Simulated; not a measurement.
Crystal: GaSe.

```
CELL_PARAMETERS angstrom
1.88709 1.08951 8.70470
-1.88709 1.08951 8.70470
0.00000 -2.17902 8.70470
ATOMIC_POSITIONS crystal
Se 0.57597 0.57597 0.57597
Se 0.75767 0.75767 0.75767
Ga 0.95354 0.95354 0.95354
Ga 0.04681 0.04681 0.04681
```

Measurements of this composition are mostly on another form, of space group No. 187.

Base run:

```yaml
Program: an electronic-structure code
Functional: r2SCAN
Potentials_or_basis: built-in PAW
Cutoff: "500 eV (not typed: the program's choice for these potentials)"
k_mesh: 6 × 6 × 6
Occupations: fermi-dirac, width 0.05 eV
Spin: spin-orbit coupling, no magnetisation
```

Its results: band gap on the k mesh 1.80 eV, direct; pressure -0.1 GPa; largest force 0.052 eV/Å.

**Question.** The run is repeated on the same cell with these changes: functional from r2SCAN to LDA; cutoff from 500 eV (not typed: the program's choice for these potentials) to 420 eV (not typed: the program's choice for these potentials). What comes out?

**Answer.** Band gap on the k mesh 1.08 eV, direct; pressure -2.2 GPa; largest force 0.143 eV/Å.

r2SCAN gives the wider gap, since meta-GGAs in the generalised Kohn-Sham scheme recover part of the derivative discontinuity.

Caveats: the PAW data sets come from PBE, with cores solved anew for the run's functional, which leaves a small shift of forces and pressure.

Wall time of the runs with 4 atoms in the input: LDA band structure with spin-orbit coupling, 3 min; r2SCAN band structure with spin-orbit coupling, 5.1 min. They ran on one thread of Intel Xeon at 2.3 GHz. Each time covers all that its run computed. The hosts were shared, so the times are rough. The program was a development build.
